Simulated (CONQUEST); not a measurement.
La3In:

```xyz
4
Lattice="5.1100 0.0000 0.0000 0.0000 5.1100 0.0000 0.0000 0.0000 5.1100" Properties=species:S:1:pos:R:3 pbc="T T T"
La    0.0000    2.5550    2.5550
La    2.5550    0.0000    2.5550
La    2.5550    2.5550    0.0000
In    0.0000    0.0000    0.0000
```

```yaml
Program: CONQUEST 1.3
Task: single point
Functional: PBE
Potentials_or_basis: PseudoDojo NC PBE, DZP, grid cutoff 120 Ha
k_mesh: 5 × 5 × 5
Occupations: fermi-dirac, width 0.05 eV
Spin: no spin polarisation
```

On this cell: pressure 1.6 GPa; largest force zero by symmetry; band gap on the k mesh none (metal or under the smearing width).

The same run follows on a disturbed copy (atoms moved at random, drawn with an rms of 0.05 Å):

```
CELL_PARAMETERS angstrom
5.11000 0.00000 0.00000
0.00000 5.11000 0.00000
0.00000 0.00000 5.11000
ATOMIC_POSITIONS crystal
La 0.99673 0.48952 0.50670
La 0.49005 0.00697 0.49329
La 0.50516 0.49609 0.99452
In 0.00673 0.99143 0.00449
```

**Question.** What changes?

**Answer.** The energy (extrapolated to zero smearing) moves by +7.0 meV/atom; pressure 1.5 GPa; largest force 0.448 eV/Å; band gap on the k mesh none (metal or under the smearing width).

Forces on the atoms (eV/Å):
```
La   0.075  0.205 -0.115
La   0.097 -0.436  0.034
La  -0.038  0.181  0.186
In  -0.126  0.046 -0.074
```

Stress tensor (GPa, compression positive):
```
1.54 0.02 0.06
0.02 1.39 0.02
0.06 0.02 1.46
```

The forces don't sum to zero, so they hold noise of the program's grid.

Caveats: the basis of atomic orbitals isn't converged, which shifts pressures, moduli and gaps.

Cost: of two timed runs behind this (PBE single point), the shorter took 78 s of wall time and the longer 85 s, on one thread of Intel Xeon Platinum 8488C (Sapphire Rapids). Launch command: `OMP_NUM_THREADS=1 Conquest`. The hosts were shared with other jobs.
